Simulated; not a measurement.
# Si3NiP4: one cell, many SCF starts

Wanted: the lowest electronic state of Si3NiP4 in this cell. One SCF may end in a higher state, so several starts are tried. Si3NiP4 is taken in the deposited crystal structure (space group I-42m), 8 atoms in the cell. Source: COD entry 1535789, which need not be the ambient phase.

Computed with an electronic-structure code (DFT LDA+U, PAW, plane waves, scalar-relativistic; U − J = 2.9 eV on Ni d, unless a step's input says otherwise).

### 1 The starting structure

Symmetry: I-42m, No. 121, tetragonal system. Conventional cell: a = 5.160 Å, b = 5.160 Å, c = 10.350 Å, α = 90.00°, β = 90.00°, γ = 90.00°. Ni (site symmetry -42m) has 4 P at 2.16 Å as nearest neighbours. Si (site symmetry -42m) is surrounded by 4 P at 2.24 Å. Around P (site symmetry m) lie 1 Ni at 2.16 Å and 3 Si at 2.24 to 2.28 Å. Si (site symmetry -4) is surrounded by 4 P at 2.28 Å.

Structure file:

```
CELL_PARAMETERS angstrom
-2.57990 2.57990 5.17500
2.57990 -2.57990 5.17500
2.57990 2.57990 -5.17500
ATOMIC_POSITIONS crystal
Ni 0.00000 0.00000 0.00000
Si 0.50000 0.50000 0.00000
P 0.63860 0.12420 0.00000
P 0.87580 0.87580 0.51440
P 0.12420 0.63860 0.00000
P 0.36140 0.36140 0.48560
Si 0.25000 0.75000 0.50000
Si 0.75000 0.25000 0.50000
```

Atoms are counted from 1 in the order of input.yaml (Si8 and so on).

First come: usual moment, plain SCF; no spin polarisation; spin on, no moments given (the program may seed its own), plain SCF. What is tried next depends on their ends.

A plain SCF has the search for lower states switched off and ends at the first converged state. Ends within 0.2 meV/atom and 0.1 μB count as one state.

Site moments are integrals over atomic spheres and don't add up to the total.

### 2 Usual moment, plain SCF

Contents of input.yaml:

```yaml
crystal:
  lattice:
    - [-2.5799, 2.5799, 5.175]
    - [2.5799, -2.5799, 5.175]
    - [2.5799, 2.5799, -5.175]
  atoms:
    - { symbol: Ni, position: [0.0, 0.0, 0.0], spin: 2.0 }
    - { symbol: Si, position: [0.5, 0.5, 0.0] }
    - { symbol: P, position: [0.6386, 0.1242, 0.0] }
    - { symbol: P, position: [0.8758, 0.8758, 0.5144] }
    - { symbol: P, position: [0.1242, 0.6386, 0.0] }
    - { symbol: P, position: [0.3614, 0.3614, 0.4856] }
    - { symbol: Si, position: [0.25, 0.75, 0.5] }
    - { symbol: Si, position: [0.75, 0.25, 0.5] }
magnetization:
  spin_polarized: true
hamiltonian:
  xc: lda
  pseudopotentials: { kind: paw }
  hubbard: { sites: [{ species: Ni, l: d, u_eff: 2.9 }] }
basis:
  ecutwfc: 420
kpoints:
  mp_grid: { grid: [4, 4, 5] }
scf:
  occupations: { method: fermi_dirac, width: 0.05 }
  lower_state_search: "off"
output:
  forces: true
  stress: true
  write_density: true
  write_potential: true
  elf: true
  volumetric_format: npy
```

Started as:

```console
$ dft run input.yaml --threads 2 --pin off --max-ram 5120MiB --backend cpu --events-out ev --progress --plain --runs-dir out
```

The program printed, cut to the lines that bear on the results:

```text
Warning: crystal.symmetry: narrowed to the stabiliser of the k-point mesh — unitary ops 8 → 2; excluded 6 operations that carry a point of the 4×4×5 mesh (shift [0, 0, 0]) off the mesh (the run samples exactly the mesh kpoints.mp_grid names, as under crystal.symmetry.detect: false, and [...]
Ni: projections on atomic orbitals take those of the free atom [Ne] 3s2 3p6 3d8 4s2, of charge +0.00 (hamiltonian.pseudopotentials.projection_atoms); the dataset's partial waves leave at most 1.6e-6 of an orbital's norm unspanned inside its sphere
Si: projections on atomic orbitals take those of the free atom [Ne] 3s2 3p2, of charge +0.00 (hamiltonian.pseudopotentials.projection_atoms); the dataset's partial waves leave at most 6.1e-8 of an orbital's norm unspanned inside its sphere
P: projections on atomic orbitals take those of the free atom [Ne] 3s2 3p3, of charge +0.00 (hamiltonian.pseudopotentials.projection_atoms); the dataset's partial waves leave at most 1.0e-7 of an orbital's norm unspanned inside its sphere
[...]
Pseudopotentials: kind: paw
Pseudopotential: Ni, paw, valence charge 18, recommended cutoff 420 eV (normal), Ni.paw
Pseudopotential: Si, paw, valence charge 4, recommended cutoff 420 eV (normal), Si.paw
Pseudopotential: P, paw, valence charge 5, recommended cutoff 420 eV (normal), P.paw
Functional definition: SPW92
[...]
Crystal: 8 atoms, lattice volume = 137.777 Å³
Basis set: ecut = 420 eV, 2705 PW (Γ)
Bands: 34, of which v1, the nominal top of the filled ones, is band 25 counted from 1 (24 counted from 0)
Symmetry: 2 space group operations
k-points: 27 of 80 (time reversal used)
[...]
Starting moments: Σ|m| = 2 μB on 1 of 8 sites
[...]
spin-set hold released at iteration 2 (the charge has settled, or the pull on large starting moments outlasts its swing): the magnetisation degrees of freedom join the quasi-Newton model from the next iteration; the mixer history was flushed
[...]
SCF iter  13: F=-10504.271903 eV  HF=-10504.271903 eV  |F-HF|=7.44e-10  |Δ(HF+E_count)|=  9.09e-11  Δρ=4.55e-7 (↑4.24e-7 ↓4.55e-7)  dr2=9.73e-10  dr2_m=1.23e-12  M=-0.000 μB ∫|m|=0.000 μB  ethr=1.20e-11  ⟨swp⟩=6.0  Hψ=10436  notcnv=0
WARN: the starting moments were not kept: the SCF closed with an absolute magnetisation of 7.9e-7 μB, where they sum to 2 μB in size (1 site). That is at most 0.1 of that sum. Measured as dr2_m measures the in/out step, that magnetisation stands 1.0e-13 eV from none, at or under the [...]
SCF converged after 13 iterations
Magnetization: -0.0000 μB (25.0000 up, 25.0000 down)
Absolute magnetization: 0.0000 μB (∫|ρ↑−ρ↓|, with the PAW one-centre terms)
Spin contamination: 0.0000 ħ² per cell (⟨S²⟩ above its minimum at these occupations)
[...]
Free energy (F): -10504.271903 eV
[...]
E sigma→0 (E₀):  -10504.271715 eV
Entropy (-TS):   -0.000376 eV (-0.047 meV/atom)
Fermi energy:    8.727597 eV
[...]
--- Forces (eV/Å), atoms counted from 1 ---
  atom   1  Ni     0.00010125     0.00010125    -0.01151917
  atom   2  Si    -0.00160009    -0.00160009    -0.00103542
  atom   3  P     -0.21045707     0.21107575     0.11560476
  atom   4  P      0.20921800     0.20921800    -0.10507065
  atom   5  P      0.21107575    -0.21045707     0.11560476
  atom   6  P     -0.21010639    -0.21010639    -0.10633437
  atom   7  Si     0.00091854     0.00084991    -0.00362497
  atom   8  Si     0.00084991     0.00091854    -0.00362497
[...]
--- Stress (GPa, compression-positive) ---
       -2.262850      -0.061752      -0.010428
       -0.061752      -2.262850      -0.010428
       -0.010428      -0.010428      -2.404764
  P = ⅓ Tr σ = -2.3102 GPa (-23.102 kbar)
--- Band table (eV; the first three rows and the last of 54) ---
[...]
Occupation matrices written to <dir>
```

Wall time 24 s (2 threads of an x86-64 CPU, shared host); peak memory 0.62 GiB.

Result: non-magnetic, a gap of 0.47 eV on the k-mesh.

The maps below are laid out on this run's own conventional cell (a, b, c = 5.160, 5.160, 10.350 Å).

Density in a lattice plane of the grid's cell (edges 5.16 and 10.35 Å, at 0.000 of the third edge), which holds Ni and Si.

Values in e/Å³, 12 rows by 6 columns:
```
 0.85  0.33  0.16  0.08  0.16  0.33
 0.09  0.15  0.30  0.34  0.30  0.15
 0.03  0.08  0.35  0.04  0.35  0.08
 0.08  0.13  0.30  0.34  0.30  0.13
 0.35  0.30  0.14  0.08  0.14  0.30
 0.04  0.35  0.08  0.03  0.08  0.35
 0.35  0.30  0.14  0.08  0.14  0.30
 0.08  0.13  0.30  0.34  0.30  0.13
 0.03  0.08  0.35  0.04  0.35  0.08
 0.09  0.15  0.30  0.34  0.30  0.15
 0.85  0.33  0.16  0.08  0.16  0.33
60.69  0.87  0.10  0.03  0.10  0.87
```
Columns run along the first of these edges and rows up along the second, over one cell in 6 and 12 even steps from the bottom left corner. Atoms in the plane (fractional): Ni at (0.00, 0.00), Si at (0.00, 0.50), Si at (0.50, 0.25), Si at (0.50, 0.75).

ELF in the same plane.

Ten even steps from ' ' (0.02) to '@' (0.74):
```
==--::==--..  ..--==::--
::--**##++--..--++##**--
::--**##%%##**##%%##**--
  ..::++%%##==##%%++::..
    ..==##--##--##==..  
    ::**@@##==##@@**::  
::--++##%%%%**%%%%##++--
##%%%%**==::..::==**%%%%
==##@@++::      ::++@@##
##--**==..      ..==**--
==##@@++::      ::++@@##
##%%%%**==::..::==**%%%%
::--++##%%%%**%%%%##++--
    ::**@@##==##@@**::  
    ..==##--##--##==..  
  ..::++%%##==##%%++::..
::--**##%%##**##%%##**--
::--**##++--..--++##**--
==--::==--..  ..--==::--
@@++::--::      ::--::++
```
Columns run along the first of these edges and rows up along the second, over one cell in 12 and 20 even steps from the bottom left corner. Atoms in the plane (fractional): Ni at (0.00, 0.00), Si at (0.00, 0.50), Si at (0.50, 0.25), Si at (0.50, 0.75).

Both are smooth fields of the valence electrons: close to the nuclei they are not physical.

Outside the cores ELF peaks at 0.93 on the Si–P line, 1.0 Å from Si; 0.90 on the P–Ni line, 0.8 Å from P; 0.89 in the shell around P, 0.7 Å from P.

### 3 No spin polarisation

Changes to input.yaml since step 2:

```diff
@@ -6,3 +6,3 @@
   atoms:
-    - { symbol: Ni, position: [0.0, 0.0, 0.0], spin: 2.0 }
+    - { symbol: Ni, position: [0.0, 0.0, 0.0] }
     - { symbol: Si, position: [0.5, 0.5, 0.0] }
@@ -14,4 +14,2 @@
     - { symbol: Si, position: [0.75, 0.25, 0.5] }
-magnetization:
-  spin_polarized: true
 hamiltonian:
@@ -30,5 +28 @@
   stress: true
-  write_density: true
-  write_potential: true
-  elf: true
-  volumetric_format: npy
```

Started as:

```console
$ dft run input.yaml --threads 2 --pin off --max-ram 5120MiB --backend cpu --events-out ev --progress --plain --runs-dir out
```

The program printed, cut to the lines that bear on the results:

```text
[... 14 lines as in an earlier run ...]
Bands: 33, of which v1, the nominal top of the filled ones, is band 25 counted from 1 (24 counted from 0)
[... 12 lines as in an earlier run ...]
[...]
[... 2 lines as in an earlier run ...]
SCF iter   1: F=—  HF=-10509.432471 eV  |F-HF|=—  |Δ(HF+E_count)|=         —  Δρ=1.35e-1  dr2=2.89e1  ethr=3.10e-3  ⟨swp⟩=8.7  Hψ=4950  notcnv=0  defer=1
[...]
SCF iter  13: F=-10504.271903 eV  HF=-10504.271903 eV  |F-HF|=2.54e-8  |Δ(HF+E_count)|=   3.54e-9  Δρ=4.65e-6  dr2=2.94e-8  ethr=2.00e-10  ⟨swp⟩=14.3  Hψ=5428  notcnv=0
[...]
SCF converged after 13 iterations
Free energy (F): -10504.271903 eV
[...]
E sigma→0 (E₀):  -10504.271715 eV
Entropy (-TS):   -0.000376 eV (-0.047 meV/atom)
Fermi energy:    8.727577 eV
[... 33 lines left out: energy terms, forces, stress ...]
Occupation matrices written to <dir>
```

Run time: 9.9 s. Hardware: 2 threads of an x86-64 CPU, shared host; peak memory 0.54 GiB.

Nothing new: the 13 iterations lead to the state found in step 2 (non-magnetic).

### 4 Spin on, no moments given (the program may seed its own), plain SCF

Changes to input.yaml since step 3:

```diff
@@ -28 +28,3 @@
   stress: true
+magnetization:
+  spin_polarized: true
```

Started as:

```console
$ dft run input.yaml --threads 2 --pin off --max-ram 5120MiB --backend cpu --events-out ev --progress --plain --runs-dir out
```

The program printed, cut to the lines that bear on the results:

```text
Warning: crystal.symmetry: narrowed to the stabiliser of the k-point mesh — unitary ops 8 → 2, anti-unitary 8 → 2; excluded 12 operations that carry a point of the 4×4×5 mesh (shift [0, 0, 0]) off the mesh (the run samples exactly the mesh kpoints.mp_grid names, as under [...]
[... 3 lines as in an earlier run ...]
band count auto-derived: 34 (N_el = 50.0; filled up to band 25; 33 by the electrons, moments and atoms)
[... 23 lines as in an earlier run ...]
[...]
[... 2 lines as in an earlier run ...]
SCF iter   1: F=—  HF=-10509.459756 eV  |F-HF|=—  |Δ(HF+E_count)|=         —  Δρ=6.78e-2 (↑6.78e-2 ↓6.78e-2)  dr2=2.90e1  dr2_m=0.00e0  M=0.000 μB ∫|m|=0.000 μB  β_m=0.30  ethr=3.10e-3  ⟨swp⟩=8.6  Hψ=5122  notcnv=0  defer=1
[...]
[... 1 line as in an earlier run ...]
[...]
SCF iter  20: F=-10504.271903 eV  HF=-10504.271903 eV  |F-HF|=6.24e-9  |Δ(HF+E_count)|=   2.37e-8  Δρ=1.43e-6 (↑1.43e-6 ↓1.43e-6)  dr2=1.47e-8  dr2_m=0.00e0  M=0.000 μB ∫|m|=0.000 μB  ethr=2.00e-10  ⟨swp⟩=3.6  Hψ=3636  notcnv=0
[...]
SCF converged after 20 iterations
Magnetization: 0.0000 μB (25.0000 up, 25.0000 down)
Absolute magnetization: 0.0000 μB (∫|ρ↑−ρ↓|)
Spin contamination: 0.0000 ħ² per cell (⟨S²⟩ above its minimum at these occupations)
Per-site moments (μB) at R_I (Å): [(0.0, 0.8891067595133906), (0.0, 0.9250649431225962), (0.0, 0.8891067595133908), (0.0, 0.8891067595133906), (0.0, 0.8891067595133908), (0.0, 0.8891067595133906), (0.0, 0.9388589833693913), (0.0, 0.9388589833693913)]
Free energy (F): -10504.271903 eV
[...]
E sigma→0 (E₀):  -10504.271715 eV
Entropy (-TS):   -0.000377 eV (-0.047 meV/atom)
Fermi energy:    8.727604 eV
[... 33 lines left out: energy terms, forces, stress ...]
Occupation matrices written to <dir>
```

Run time: 18 s. Hardware: 2 threads of an x86-64 CPU, shared host; peak memory 0.58 GiB.

Nothing new: the 20 iterations lead to the state found in step 2 (non-magnetic).

### 5 Usual moment scaled by 1.5, plain SCF

Changes to input.yaml since step 4:

```diff
@@ -6,3 +6,3 @@
   atoms:
-    - { symbol: Ni, position: [0.0, 0.0, 0.0] }
+    - { symbol: Ni, position: [0.0, 0.0, 0.0], spin: 3.0 }
     - { symbol: Si, position: [0.5, 0.5, 0.0] }
@@ -14,2 +14,4 @@
     - { symbol: Si, position: [0.75, 0.25, 0.5] }
+magnetization:
+  spin_polarized: true
 hamiltonian:
@@ -28,3 +30,5 @@
   stress: true
-magnetization:
-  spin_polarized: true
+  write_density: true
+  write_potential: true
+  elf: true
+  volumetric_format: npy
```

Started as:

```console
$ dft run input.yaml --threads 2 --pin off --max-ram 5120MiB --backend cpu --events-out ev --progress --plain --runs-dir out
```

The program printed, cut to the lines that bear on the results:

```text
[... 14 lines as in an earlier run ...]
Bands: 35, of which v1, the nominal top of the filled ones, is band 25 counted from 1 (24 counted from 0)
[... 13 lines as in an earlier run ...]
Starting moments: Σ|m| = 3 μB on 1 of 8 sites
[... 2 lines as in an earlier run ...]
SCF iter   1: F=—  HF=-10505.109477 eV  |F-HF|=—  |Δ(HF+E_count)|=         —  Δρ=1.46e-1 (↑5.86e-2 ↓1.46e-1)  dr2=1.85e1  dr2_m=1.23e1  M=0.000 μB ∫|m|=0.745 μB  β_m=0.30  ethr=3.10e-3  ⟨swp⟩=10.4  Hψ=10993  notcnv=0  defer=4
[...]
[... 1 line as in an earlier run ...]
[...]
[... 1 line as in an earlier run ...]
[...]
spin-set hold released at iteration 9 (site moments contracting): the magnetisation degrees of freedom join the quasi-Newton model from the next iteration; the mixer history was flushed
[...]
SCF iter  18: F=-10504.271903 eV  HF=-10504.271903 eV  |F-HF|=2.44e-10  |Δ(HF+E_count)|=  1.22e-10  Δρ=2.47e-7 (↑2.47e-7 ↓2.07e-7)  dr2=4.76e-10  dr2_m=1.53e-11  M=-0.000 μB ∫|m|=0.000 μB  ethr=4.59e-11  ⟨swp⟩=6.6  Hψ=10343  notcnv=0
WARN: the starting moments were not kept: the SCF closed with an absolute magnetisation of 4.2e-6 μB, where they sum to 3 μB in size (1 site). That is at most 0.1 of that sum. Measured as dr2_m measures the in/out step, that magnetisation stands 8.4e-12 eV from none, at or under the [...]
SCF converged after 18 iterations
Magnetization: -0.0000 μB (25.0000 up, 25.0000 down)
Absolute magnetization: 0.0000 μB (∫|ρ↑−ρ↓|, with the PAW one-centre terms)
Spin contamination: 0.0000 ħ² per cell (⟨S²⟩ above its minimum at these occupations)
[...]
Free energy (F): -10504.271903 eV
[...]
E sigma→0 (E₀):  -10504.271715 eV
Entropy (-TS):   -0.000376 eV (-0.047 meV/atom)
Fermi energy:    8.727595 eV
[... 38 lines left out: energy terms, forces, stress, bands ...]
Occupation matrices written to <dir>
```

Run time: 30 s. Hardware: 2 threads of an x86-64 CPU, shared host; peak memory 0.62 GiB.

The run ends in the same state as step 2 (non-magnetic); it took 18 iterations.

### 6 Comparing the starts

```tsv
step	iterations	state	moments of Ni1 (μB)	total (μB)	gap (eV)	pressure (GPa)	above lowest (meV/atom)
2	13	1	0.00	0.00	0.47	-2.3	0.0
3	13	1	0.00	0.00	0.47	-2.3	0.0
4	20	1	0.00	0.00	0.47	-2.3	0.0
5	18	1	0.00	0.00	0.47	-2.3	0.0
```

States are numbered from the lowest. Starts by step: 2 usual moment, plain SCF; 3 no spin polarisation; 4 spin on, no moments given (the program may seed its own), plain SCF; 5 usual moment scaled by 1.5, plain SCF.

The 4 runs of this session took 81 s in all, from 9.9 s to 30 s each.

Decimal logarithm of the largest residual (eV) by iteration, counted through all cycles of a run:

```tsv
iteration	step 2	step 3	step 4	step 5
1	1.3	1.5	1.5	1.3
2	0.7	2.0	0.7	0.6
3	0.8	1.1	0.6	0.7
4	0.1	0.6	0.2	0.7
5	-0.4	-0.1	0.2	0.1
6	-0.6	-1.2	0.9	-0.1
8	-2.4	-2.8	0.4	-0.5
10	-6.0	-5.1	-0.3	-0.9
11	-7.2	-4.4	-0.7	0.1
13	-9.0	-7.5	-1.0	-3.3
15	-	-	0.0	-5.0
17	-	-	-4.3	-7.6
18	-	-	-3.6	-9.3
20	-	-	-7.8	-
```

### 7 Results

| quantity | value |
| --- | --- |
| distinct states | 1 from 4 converged runs |
| lowest state | non-magnetic |
| total moment | 0.00 μB per cell |
| gap on the k-mesh | 0.47 eV |
| pressure | -2.3 GPa |
| largest force | 0.320 eV/Å |

What this shows: The 4 converged runs end in 1 distinct state. Spin polarisation gains nothing here: every starting moment dies out. The search isn't exhaustive: larger magnetic cells and non-collinear orders weren't tried. The mesh has less symmetry than the lattice, which lowers the symmetry of the run.
